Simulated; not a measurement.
A plane-wave DFT run (scalar-relativistic PAW potentials unless the input names others): input and command.

```yaml
crystal:
  lattice:
    - [3.0238818423, 0.0, 0.0]
    - [0.0, 3.0238818423, 0.0]
    - [0.0, 0.0, 8.5446663117]
  atoms:
    - { symbol: Mg, position: [0.5, 0.5, 0.7504799516] }
    - { symbol: Mg, position: [0.0, 0.0, 0.5] }
    - { symbol: Mg, position: [0.5, 0.5, 0.2495200484] }
    - { symbol: Zn, position: [0.0, 0.0, 0.0] }
    - { symbol: O, position: [0.0, 0.0, 0.2528243914] }
    - { symbol: O, position: [0.5, 0.5, 0.0] }
    - { symbol: O, position: [0.0, 0.0, 0.7471756086] }
    - { symbol: O, position: [0.5, 0.5, 0.5] }
basis:
  ecutwfc: 420
kpoints:
  mp_grid: { grid: [10, 10, 4] }
hamiltonian:
  xc: pbe
  hubbard: { sites: [{ species: O, l: f, u_eff: 4.0 }] }
scf:
  occupations: { method: gaussian, width: 0.05 }
  max_iter: 60
output:
  forces: true
  eigenvalues: true
  stress: true
```

```bash
dft run input.yaml --threads 2 --pin off --max-ram 5120MiB --backend cpu --events-out ev --progress --plain --runs-dir out
```

Problem. What is wrong with this input?

Solution. The program refuses it, because of a U on a shell that isn't there (hamiltonian.hubbard: not typed → {"sites": [{"species": "O", "l": "f", "u_eff": 4.0}]}). Without that key it is accepted.

Abridged log:
```
Error: inconsistent input (hamiltonian.hubbard.sites[].l, hamiltonian.hubbard.sites[].shell): the file of O doesn't list 4f, and it can't be added: PBE doesn't bind the shell 4f of the free atom, whose level lies at +1.15 eV. Type an atom or ion with it (hamiltonian.pseudopotentials.projection_atoms), take another file or name another shell
```